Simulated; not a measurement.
Input, command and steps of a relaxation.

```yaml
crystal:
  lattice:
    - [-4.2511892966, 0.0, -5.2149190201]
    - [5.128220385, 5.2112696573, -0.0073855488]
    - [5.128220385, -5.2112696573, -0.0073855488]
  atoms:
    - { symbol: Zr, position: [0.2030655054, 0.4391776321, 0.491316702], spin: 0.143 }
    - { symbol: Zr, position: [0.2093860344, 0.9444780308, 0.9877185598] }
    - { symbol: Zr, position: [0.7093860344, 0.4877185598, 0.9444780308] }
    - { symbol: Zr, position: [0.7093860344, 0.9877185598, 0.4444780308] }
    - { symbol: Zr, position: [0.2906139656, 0.0122814402, 0.5555219692] }
    - { symbol: Zr, position: [0.2906139656, 0.5122814402, 0.0555219692] }
    - { symbol: Zr, position: [0.7860558111, 0.0533415236, 0.0143871836], spin: 0.143 }
    - { symbol: Zr, position: [0.7906139656, 0.5555219692, 0.5122814402] }
    - { symbol: O, position: [0.1591004736, 0.6887524796, 0.5326093281], spin: 0.143 }
    - { symbol: O, position: [0.1587563995, 0.1961067528, 0.0326812313] }
    - { symbol: O, position: [0.6666786361, 0.0465885764, 0.7027440249], spin: 0.143 }
    - { symbol: O, position: [0.6587563995, 0.5326812313, 0.1961067528] }
    - { symbol: O, position: [0.9796604024, 0.3943876862, 0.1366599986] }
    - { symbol: O, position: [0.9796604024, 0.8943876862, 0.6366599986] }
    - { symbol: O, position: [0.5203395976, 0.3633400014, 0.6056123138] }
    - { symbol: O, position: [0.5203395976, 0.8633400014, 0.1056123138] }
    - { symbol: O, position: [0.4796604024, 0.1366599986, 0.8943876862] }
    - { symbol: O, position: [0.4796604024, 0.6366599986, 0.3943876862] }
    - { symbol: O, position: [0.0203395976, 0.1056123138, 0.3633400014] }
    - { symbol: O, position: [0.0203395976, 0.6056123138, 0.8633400014] }
    - { symbol: O, position: [0.3571718584, 0.4625345661, 0.8039396854], spin: 0.143 }
    - { symbol: O, position: [0.3412436005, 0.9673187687, 0.3038932472] }
    - { symbol: O, position: [0.8265509112, 0.8036758742, 0.9557591637], spin: 0.143 }
    - { symbol: O, position: [0.8412436005, 0.3038932472, 0.4673187687] }
    - { symbol: B, position: [0.4913285811, 0.746103962, 0.7405069755], spin: 0.143 }
  host:
    lattice:
      - [5.128220385, 0.0, -0.0073855488]
      - [0.0, 5.2112696573, 0.0]
      - [-0.8770310884, 0.0, 5.2223045689]
    atoms:
      - { symbol: Zr, position: [0.7228105562, 0.956759471, 0.7906139656] }
      - { symbol: Zr, position: [0.7228105562, 0.543240529, 0.2906139656] }
      - { symbol: Zr, position: [0.2771894438, 0.456759471, 0.7093860344] }
      - { symbol: Zr, position: [0.2771894438, 0.043240529, 0.2093860344] }
      - { symbol: O, position: [0.0700315847, 0.1634255215, 0.8412436005] }
      - { symbol: O, position: [0.0700315847, 0.3365744785, 0.3412436005] }
      - { symbol: O, position: [0.5513872823, 0.2577276876, 0.0203395976] }
      - { symbol: O, position: [0.4486127177, 0.7577276876, 0.4796604024] }
      - { symbol: O, position: [0.5513872823, 0.2422723124, 0.5203395976] }
      - { symbol: O, position: [0.4486127177, 0.7422723124, 0.9796604024] }
      - { symbol: O, position: [0.9299684153, 0.6634255215, 0.6587563995] }
      - { symbol: O, position: [0.9299684153, 0.8365744785, 0.1587563995] }
basis:
  ecutwfc: 420
  xc_grid: 2
kpoints:
  mp_grid: { grid: [2, 2, 2], shift: [0.5, 0.5, 0.5] }
hamiltonian:
  xc: pbesol
scf:
  occupations: { method: gaussian, width: 0.01 }
output:
  forces: true
  stress: false
  eigenvalues: true
  populations: true
  charged_corrections:
    defect_position: [0.5, 0.75, 0.75]
    epsilon: [[23.2166, 0.0, 1.1987], [0.0, 21.3868, 0.0], [1.1987, 0.0, 17.0429]]
  write_density: true
  write_potential: true
  elf: true
  volumetric_format: npy
magnetization:
  spin_polarized: true
relax:
  adjacent_minimum: "off"
  f_tol: 0.025
  max_steps: 45
```

```bash
dft run input.yaml --threads 4 --pin off --max-ram 10240MiB --backend cpu --events-out ev --progress --plain --runs-dir out
```

These are results of DFT PBEsol, scalar-relativistic, plane waves, PAW, not measurements.

The cell holds a point defect: B interstitial, neutral.

Of 17 frames 8 are shown, positions in Å and forces in eV/Å; the SCF threshold varies from step to step.

```xyz
25
Lattice="-4.2512 0.0000 -5.2149 5.1282 5.2113 -0.0074 5.1282 -5.2113 -0.0074" Properties=species:S:1:pos:R:3:forces:R:3 pbc="T T T" step=1 free_energy_over_end_meV_per_atom=121.19
Zr    3.9085   -0.2717   -1.0658   -3.0972    1.4211   -0.0805
Zr    9.0186   -0.2253   -1.1062    0.0050    0.4660   -0.3407
Zr    4.3289   -2.3803   -3.7100   -1.0303   -0.9907   -0.9551
Zr    4.3289    2.8310   -3.7100   -0.3578   -0.0655    0.0334
Zr    1.6764   -2.8310   -1.5197    0.7370    0.6602   -0.0441
Zr    1.6764    2.3803   -1.5197    0.4530   -0.7590    0.1216
Zr   -2.9943    0.2030   -4.0997    1.5527    0.0518   -0.4030
Zr    2.1149    0.2253   -4.1309    0.4154   -0.2045    0.9518
O     5.5870    0.8137   -0.8387    1.3880    1.2176    0.2404
O     0.4984    0.8517   -0.8296   -0.3101    0.0197   -0.1587
O     1.0086   -3.4194   -3.4822   -1.4889    1.2957    0.2939
O     0.9369    1.7540   -3.4407    0.0579    0.0627   -0.1373
O    -1.4414    1.3431   -5.1128    0.2023    0.4051   -0.0993
O     3.6868    1.3431   -5.1202   -0.1515   -0.1434   -0.1252
O     2.7569   -1.2625   -2.7207   -0.6736   -0.1349   -0.2227
O     2.7569    3.9487   -2.7207    0.8196   -0.8407    0.2611
O     3.2483   -3.9487   -2.5090    0.3806    0.0078    0.4129
O     3.2483    1.2625   -2.5090   -0.6846    0.6580   -0.0456
O     2.3184   -1.3431   -0.1095   -0.4241   -0.8291    0.1718
O     7.4466   -1.3431   -0.1169   -0.0173    0.2588   -0.1014
O     4.9764   -1.7792   -1.8720    2.2385   -1.2999    1.1692
O     5.0684    3.4573   -1.7889    0.0926   -0.1936    0.1595
O     5.5089   -0.7925   -4.3234   -1.1090   -0.7928   -0.6812
O     0.3787   -0.8517   -4.3927    0.2837   -0.2778    0.2887
B     5.5349    0.0292   -2.5732    0.7180    0.0073   -0.7091
25
Lattice="-4.2512 0.0000 -5.2149 5.1282 5.2113 -0.0074 5.1282 -5.2113 -0.0074" Properties=species:S:1:pos:R:3:forces:R:3 pbc="T T T" step=3 free_energy_over_end_meV_per_atom=87.79
Zr    3.8242   -0.2003   -1.0821   -0.4446    0.0796    0.2712
Zr    9.0228   -0.2218   -1.1169   -0.0705   -0.1386    0.0081
Zr    4.2978   -2.4055   -3.7029    0.0253   -0.1304   -0.3661
Zr    4.3100    2.8295   -3.7174    0.3516   -0.0922    0.0261
Zr    1.7064   -2.8022   -1.5284   -0.2219   -0.1156   -0.1278
Zr    1.6983    2.3595   -1.5056   -0.2269    0.3199    0.0031
Zr   -2.9658    0.1908   -4.1012   -0.3657   -0.2822    0.3481
Zr    2.1038    0.2220   -4.1186   -0.0383   -0.0816   -0.1563
O     5.6122    0.8661   -0.8553   -0.3592   -0.3148   -0.3859
O     0.5011    0.8433   -0.8300    0.1143    0.0404    0.0069
O     0.9470   -3.3865   -3.4727   -0.3373    0.3373   -0.0884
O     0.9213    1.7523   -3.4472   -0.0810    0.0468   -0.0764
O    -1.4294    1.3716   -5.1223    0.2752   -0.0342   -0.0964
O     3.6703    1.3287   -5.1224   -0.0287   -0.0440    0.0116
O     2.7126   -1.2665   -2.7254    0.1791    0.0909    0.1707
O     2.8235    3.9054   -2.7069    0.3449   -0.1888   -0.0513
O     3.2813   -3.9416   -2.4946    0.1654    0.1956   -0.1564
O     3.1918    1.2980   -2.5244    0.1484   -0.4001    0.1785
O     2.2845   -1.3805   -0.0934    0.0951    0.1894   -0.1511
O     7.4401   -1.3279   -0.1231   -0.1309   -0.0681    0.1185
O     5.0602   -1.7805   -1.7893    0.1546    0.6779   -0.0165
O     5.0772    3.4476   -1.7727    0.1197    0.0209    0.1190
O     5.4845   -0.8541   -4.3695   -0.3265   -0.1030   -0.0673
O     0.3613   -0.8449   -4.4095   -0.0198    0.2208   -0.0851
B     5.6403   -0.0080   -2.5905    0.6780   -0.2258    0.5633
25
Lattice="-4.2512 0.0000 -5.2149 5.1282 5.2113 -0.0074 5.1282 -5.2113 -0.0074" Properties=species:S:1:pos:R:3:forces:R:3 pbc="T T T" step=6 free_energy_over_end_meV_per_atom=42.86
Zr    3.7535   -0.1738   -1.0811   -1.3083   -0.1244    0.5542
Zr    9.0223   -0.2187   -1.1154    0.0852   -0.0040   -0.0197
Zr    4.2941   -2.4114   -3.7544   -0.2570   -0.0208   -0.2716
Zr    4.3419    2.8193   -3.7194    0.1594   -0.0394   -0.1422
Zr    1.6975   -2.8055   -1.5386    0.3263    0.2218   -0.4825
Zr    1.6815    2.3804   -1.5321    0.3920   -0.4927    0.1801
Zr   -3.0276    0.1647   -4.0591   -0.8724    0.1310    0.5789
Zr    2.0989    0.2057   -4.1365    0.1137   -0.2141    0.5040
O     5.6083    0.7983   -0.9412   -0.1895   -1.1535   -0.9584
O     0.5061    0.8532   -0.8252   -0.1071    0.2503   -0.1746
O     0.9477   -3.3561   -3.4761    0.3190    0.4834   -0.2878
O     0.9112    1.7552   -3.4905    0.0973    0.1269    0.0428
O    -1.4393    1.3651   -5.1439    0.0810    0.1976    0.0322
O     3.6596    1.3246   -5.1280   -0.2542   -0.0549   -0.1339
O     2.7353   -1.2685   -2.7171    0.0232    0.0364   -0.1031
O     2.8850    3.8868   -2.7119   -0.0290   -0.0678    0.0246
O     3.3063   -3.9176   -2.5219    0.1474    0.0886    0.1582
O     3.1753    1.2647   -2.5233   -0.0196    0.1509   -0.1681
O     2.2657   -1.3734   -0.0920    0.0556   -0.1025   -0.1401
O     7.4070   -1.3372   -0.1344   -0.1692    0.0278    0.0533
O     5.1496   -1.6328   -1.8319    0.4129    1.4223   -0.1809
O     5.0989    3.4593   -1.7466    0.0677   -0.2143   -0.0618
O     5.4431   -0.8725   -4.4010    0.0563   -0.1009   -0.5986
O     0.3335   -0.8038   -4.4098    0.1282    0.0381   -0.1016
B     5.7217   -0.1116   -2.2910    0.7414   -0.5859    1.6946
25
Lattice="-4.2512 0.0000 -5.2149 5.1282 5.2113 -0.0074 5.1282 -5.2113 -0.0074" Properties=species:S:1:pos:R:3:forces:R:3 pbc="T T T" step=8 free_energy_over_end_meV_per_atom=10.53
Zr    3.6279   -0.1836   -1.0102    0.5495   -0.3057   -0.0599
Zr    9.0181   -0.2481   -1.1492   -0.3742    0.2727   -0.3183
Zr    4.3064   -2.4237   -3.7875   -0.3676   -0.2045    0.4427
Zr    4.3467    2.8011   -3.7736   -0.1254   -0.0934    0.1658
Zr    1.7121   -2.8293   -1.5957    0.0022   -0.4839   -0.0534
Zr    1.7293    2.3304   -1.5320   -0.6077    0.5498    0.0990
Zr   -3.1824    0.1623   -3.9707    0.6681    0.6201   -0.7269
Zr    2.0945    0.1674   -4.0857    0.0830    0.2879   -0.3923
O     5.5677    0.7612   -0.8835   -0.3824   -0.2940   -0.3907
O     0.4573    0.8965   -0.8829    0.1250   -0.2682    0.1208
O     1.0705   -3.2119   -3.6295    0.1041   -0.1354    0.0401
O     0.9434    1.7884   -3.4863   -0.0847   -0.0501   -0.0307
O    -1.4746    1.3774   -5.1403    0.1133   -0.3288    0.1673
O     3.5979    1.2842   -5.1567    0.2521    0.0507    0.1762
O     2.7893   -1.2778   -2.7075    0.0741    0.0713    0.1890
O     2.8751    3.8818   -2.7274   -0.1868    0.0269   -0.1093
O     3.3674   -3.8873   -2.5009    0.0654    0.0901   -0.2767
O     3.2135    1.2531   -2.5449    0.0626   -0.1493    0.1479
O     2.1991   -1.4097   -0.0989    0.1500    0.1298    0.1282
O     7.3556   -1.3584   -0.1228    0.3225    0.0190    0.0746
O     5.3012   -1.4627   -1.8167   -0.3710    0.4223   -0.1565
O     5.0832    3.3788   -1.7978   -0.0958    0.0775   -0.0378
O     5.4289   -0.9073   -4.5000    0.2403    0.1694    0.2092
O     0.3079   -0.7860   -4.4076   -0.3894   -0.1117    0.0250
B     5.8413   -0.1023   -2.0140    0.1724   -0.3622    0.5671
25
Lattice="-4.2512 0.0000 -5.2149 5.1282 5.2113 -0.0074 5.1282 -5.2113 -0.0074" Properties=species:S:1:pos:R:3:forces:R:3 pbc="T T T" step=10 free_energy_over_end_meV_per_atom=3.31
Zr    3.6410   -0.2075   -1.0146   -0.1890   -0.1237   -0.0099
Zr    9.0008   -0.2379   -1.1627   -0.1264   -0.0333    0.0495
Zr    4.2924   -2.4047   -3.7784    0.0210    0.1364   -0.0032
Zr    4.3330    2.7843   -3.7508   -0.0298    0.0615    0.0493
Zr    1.7060   -2.8572   -1.5969    0.0009   -0.0904   -0.1769
Zr    1.6975    2.3498   -1.5203    0.0167    0.0442   -0.0899
Zr   -3.1269    0.1978   -4.0213   -0.0022   -0.0423   -0.0532
Zr    2.0810    0.1878   -4.0922   -0.0673    0.0433    0.1654
O     5.5488    0.7366   -0.9048   -0.0804    0.0427    0.0581
O     0.4737    0.8705   -0.8868    0.1201    0.0273    0.0344
O     1.0768   -3.2215   -3.6280   -0.0691    0.0855   -0.0129
O     0.9228    1.7959   -3.4822    0.1177   -0.0969   -0.0327
O    -1.4578    1.3651   -5.1343   -0.0670   -0.0803    0.0016
O     3.6167    1.2809   -5.1455   -0.0212   -0.0398   -0.0239
O     2.7740   -1.2701   -2.6977   -0.0011    0.0134    0.0274
O     2.8526    3.8806   -2.7453    0.0131   -0.0940   -0.0040
O     3.3826   -3.8740   -2.5254    0.1331    0.0561    0.0046
O     3.1953    1.2437   -2.5222    0.0545   -0.0334   -0.0342
O     2.2172   -1.4214   -0.0948    0.0006    0.0622   -0.0019
O     7.3691   -1.3476   -0.1145   -0.0159   -0.0496   -0.0167
O     5.2713   -1.4431   -1.8477    0.0348    0.2282   -0.0088
O     5.0673    3.3700   -1.7901    0.0111   -0.0356    0.0144
O     5.4484   -0.8679   -4.4794   -0.0429    0.0173    0.0504
O     0.2822   -0.7959   -4.3961    0.0652    0.0344   -0.0231
B     5.9117   -0.1198   -1.9902    0.1231   -0.1329    0.0361
25
Lattice="-4.2512 0.0000 -5.2149 5.1282 5.2113 -0.0074 5.1282 -5.2113 -0.0074" Properties=species:S:1:pos:R:3:forces:R:3 pbc="T T T" step=12 free_energy_over_end_meV_per_atom=1.17
Zr    3.5957   -0.2393   -1.0045    0.1306    0.0289    0.0512
Zr    8.9742   -0.2344   -1.1656    0.2348    0.0376   -0.0162
Zr    4.2963   -2.3889   -3.7971    0.0049   -0.0100    0.0148
Zr    4.3178    2.7809   -3.7464   -0.0011   -0.0898   -0.0422
Zr    1.6922   -2.9099   -1.6330    0.1173    0.1742   -0.0277
Zr    1.7026    2.3473   -1.5375    0.0794   -0.1367   -0.0460
Zr   -3.1196    0.2037   -4.0466    0.0539   -0.0576    0.0411
Zr    2.0645    0.1859   -4.0602    0.0852   -0.0134   -0.1232
O     5.4972    0.7546   -0.8896    0.0513    0.0099    0.0437
O     0.4855    0.8670   -0.8878   -0.1357   -0.0343   -0.0013
O     1.0775   -3.2161   -3.6548    0.0012   -0.1459    0.0846
O     0.9418    1.8074   -3.4931    0.0421    0.0395    0.0551
O    -1.4720    1.3434   -5.1361    0.0407    0.0174   -0.0109
O     3.5913    1.2658   -5.1444   -0.0403    0.0417    0.0308
O     2.7842   -1.2801   -2.6871   -0.1062   -0.1541    0.0422
O     2.8354    3.8646   -2.7508   -0.0610    0.0763   -0.0449
O     3.4463   -3.8546   -2.5354   -0.1008   -0.0778    0.0270
O     3.2272    1.2145   -2.5197    0.1277    0.0918   -0.0003
O     2.2009   -1.4336   -0.0953   -0.0327   -0.0088    0.0257
O     7.3570   -1.3606   -0.1165   -0.1145    0.0910    0.0324
O     5.3036   -1.3564   -1.8769   -0.1376    0.0956   -0.0809
O     5.0586    3.3524   -1.7921   -0.0282    0.0659    0.0064
O     5.4301   -0.8203   -4.4565    0.0158    0.0721   -0.0075
O     0.2737   -0.8035   -4.4024   -0.0670   -0.0448   -0.0382
B     6.0156   -0.0955   -1.8926   -0.1601   -0.0688   -0.0156
25
Lattice="-4.2512 0.0000 -5.2149 5.1282 5.2113 -0.0074 5.1282 -5.2113 -0.0074" Properties=species:S:1:pos:R:3:forces:R:3 pbc="T T T" step=15 free_energy_over_end_meV_per_atom=0.06
Zr    3.5919   -0.2409   -0.9952    0.0186    0.0224   -0.0209
Zr    9.0035   -0.2317   -1.1604    0.0382   -0.0340   -0.0380
Zr    4.2971   -2.3850   -3.7956   -0.0061    0.0232   -0.0119
Zr    4.3158    2.7720   -3.7511    0.0221    0.0095    0.0696
Zr    1.6999   -2.8961   -1.6290   -0.0613   -0.0027   -0.0122
Zr    1.7180    2.3437   -1.5493    0.0169    0.0020   -0.0352
Zr   -3.1069    0.1942   -4.0320    0.0290    0.0375   -0.0072
Zr    2.0774    0.1807   -4.0708    0.0137   -0.0305   -0.0087
O     5.5031    0.7500   -0.8955    0.0160   -0.0513   -0.0723
O     0.4732    0.8876   -0.8764   -0.0210   -0.0054    0.0059
O     1.0552   -3.2519   -3.6236   -0.0161    0.0323   -0.0002
O     0.9552    1.8128   -3.4915   -0.0145   -0.0012    0.0236
O    -1.4631    1.3506   -5.1399    0.0083   -0.0120    0.0013
O     3.5862    1.2773   -5.1542    0.0099   -0.0057   -0.0068
O     2.7625   -1.2967   -2.6794    0.0087    0.0010   -0.0112
O     2.8402    3.8644   -2.7472    0.0152   -0.0079    0.0238
O     3.4326   -3.8740   -2.5457   -0.0158    0.0081    0.0080
O     3.2671    1.2148   -2.5250   -0.0446    0.0098   -0.0178
O     2.1859   -1.4239   -0.0859   -0.0028   -0.0041    0.0031
O     7.3366   -1.3463   -0.1188    0.0079    0.0050   -0.0060
O     5.2736   -1.3490   -1.9033    0.0292    0.0143    0.0583
O     5.0680    3.3704   -1.7924    0.0018    0.0426    0.0192
O     5.4237   -0.8040   -4.4468   -0.0067   -0.0373   -0.0346
O     0.2795   -0.8176   -4.4134   -0.0016   -0.0075   -0.0006
B     6.0009   -0.1071   -1.9002   -0.0450   -0.0081    0.0709
25
Lattice="-4.2512 0.0000 -5.2149 5.1282 5.2113 -0.0074 5.1282 -5.2113 -0.0074" Properties=species:S:1:pos:R:3:forces:R:3 pbc="T T T" step=17 free_energy_over_end_meV_per_atom=0.00
Zr    3.5908   -0.2411   -0.9967    0.0043   -0.0058   -0.0018
Zr    9.0071   -0.2304   -1.1611   -0.0012   -0.0231    0.0014
Zr    4.2969   -2.3848   -3.7964    0.0057    0.0141   -0.0111
Zr    4.3159    2.7735   -3.7486   -0.0050    0.0093    0.0089
Zr    1.6977   -2.8951   -1.6278   -0.0146   -0.0016    0.0036
Zr    1.7192    2.3426   -1.5514    0.0013    0.0094   -0.0114
Zr   -3.1051    0.1977   -4.0309   -0.0045   -0.0067   -0.0005
Zr    2.0780    0.1781   -4.0733   -0.0039   -0.0035    0.0017
O     5.5021    0.7483   -0.9005   -0.0041    0.0101    0.0055
O     0.4713    0.8909   -0.8724   -0.0022    0.0050    0.0066
O     1.0535   -3.2486   -3.6215    0.0024   -0.0070    0.0012
O     0.9510    1.8084   -3.4883    0.0008   -0.0037    0.0053
O    -1.4611    1.3504   -5.1406   -0.0013    0.0052    0.0025
O     3.5862    1.2771   -5.1542    0.0013    0.0001   -0.0030
O     2.7636   -1.2965   -2.6816    0.0035   -0.0031   -0.0004
O     2.8426    3.8659   -2.7445   -0.0008   -0.0038   -0.0007
O     3.4277   -3.8730   -2.5456    0.0045    0.0022   -0.0015
O     3.2637    1.2154   -2.5278    0.0031    0.0006    0.0007
O     2.1848   -1.4230   -0.0847   -0.0003   -0.0018   -0.0013
O     7.3390   -1.3454   -0.1211    0.0028   -0.0013    0.0038
O     5.2743   -1.3529   -1.8967   -0.0023    0.0016   -0.0030
O     5.0711    3.3771   -1.7916    0.0003    0.0051   -0.0035
O     5.4294   -0.8113   -4.4505   -0.0010   -0.0014    0.0065
O     0.2791   -0.8180   -4.4149    0.0052    0.0029   -0.0019
B     5.9987   -0.1110   -1.8995    0.0059   -0.0027   -0.0075
```

It took 110 s on 4 threads of Intel(R) Xeon(R) 6975P-C (Granite Rapids), with other jobs on the host, peak memory 1.2 GiB.